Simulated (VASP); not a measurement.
The system is SbRuSe.

```
Sb Ru Se
1.0
     6.43342    0.00000    0.00000
     0.00000    6.36899    0.00000
    -2.53184    0.00000    5.95680
Sb Ru Se
4 4 4
Direct
  0.14448 0.36526 0.37671
  0.85552 0.86526 0.12329
  0.85552 0.63474 0.62329
  0.14448 0.13474 0.87671
  0.28738 0.99538 0.29997
  0.71262 0.49538 0.20003
  0.71262 0.00462 0.70003
  0.28738 0.50462 0.79997
  0.34880 0.63490 0.18061
  0.65120 0.13490 0.31939
  0.65120 0.36510 0.81939
  0.34880 0.86510 0.68061
```

The cell comes from a database or a generator and needn't be the stable form of this composition.

* Program: VASP 6.6.1
* Task: relaxation of cell and atoms
* Functional: LDA
* Potentials or basis: VASP PAW LDA potentials, release 64 (Sb, Ru_pv, Se)
* Cutoff: 600 eV
* k mesh: 6 × 4 × 6
* Occupations: gaussian, width 0.03 eV
* Spin: no spin polarisation

At the start: pressure -7.6 GPa; volume 20.34 Å³/atom.

Q: Where does the relaxation end?

A: Over 14 steps the energy falls by 29.2 meV/atom and the volume is 19.20 Å³/atom (-5.6 %); space group P2_1/c (No. 14, to 0.05 Å).

The path:
| step | energy change (eV) | largest force (eV/Å) | pressure (GPa) | volume (Å³) |
| --- | --- | --- | --- | --- |
| 1 | 0.0000 | 0.2666 | -7.62 | 244.08 |
| 2 | 0.5608 | 0.8209 | 16.32 | 211.48 |
| 3 | -0.3439 | 0.1401 | -0.21 | 230.85 |
| 4 | -0.3441 | 0.1403 | -0.03 | 230.58 |
| 5 | -0.3440 | 0.1408 | 0.14 | 230.31 |
| 6 | -0.3488 | 0.0476 | 0.17 | 230.14 |
| 7 | -0.3490 | 0.0450 | 0.17 | 230.08 |
| 8 | -0.3494 | 0.0230 | -0.26 | 230.70 |
| 9 | -0.3495 | 0.0296 | -0.12 | 230.49 |
| 10 | -0.3498 | 0.0188 | -0.01 | 230.32 |
| 11 | -0.3498 | 0.0204 | 0.00 | 230.30 |
| 12 | -0.3499 | 0.0105 | 0.03 | 230.26 |
| 13 | -0.3499 | 0.0111 | 0.03 | 230.25 |
| 14 | -0.3500 | 0.0079 | -0.04 | 230.35 |

Final structure:
```yaml
crystal:
  lattice:
    - [6.31563, 0.00000, -0.01301]
    - [0.00000, 6.24980, 0.00000]
    - [-2.49753, 0.00000, 5.84102]
  atoms:
    - { symbol: Sb, position: [0.14495, 0.36395, 0.37683] }
    - { symbol: Sb, position: [0.85505, 0.86395, 0.12317] }
    - { symbol: Sb, position: [0.85505, 0.63605, 0.62317] }
    - { symbol: Sb, position: [0.14495, 0.13605, 0.87683] }
    - { symbol: Ru, position: [0.28831, 0.99366, 0.30024] }
    - { symbol: Ru, position: [0.71169, 0.49366, 0.19976] }
    - { symbol: Ru, position: [0.71169, 0.00634, 0.69976] }
    - { symbol: Ru, position: [0.28831, 0.50634, 0.80024] }
    - { symbol: Se, position: [0.34908, 0.63512, 0.18112] }
    - { symbol: Se, position: [0.65092, 0.13512, 0.31888] }
    - { symbol: Se, position: [0.65092, 0.36488, 0.81888] }
    - { symbol: Se, position: [0.34908, 0.86488, 0.68112] }
```

The LDA cell relaxation behind this (12 atoms in its input) needed 21 min of wall time on 4 MPI ranks of Intel Xeon 6975P-C (Granite Rapids). The command was `mpirun -np 4 vasp_std > vasp.out`. The host was shared, so the time is rough.
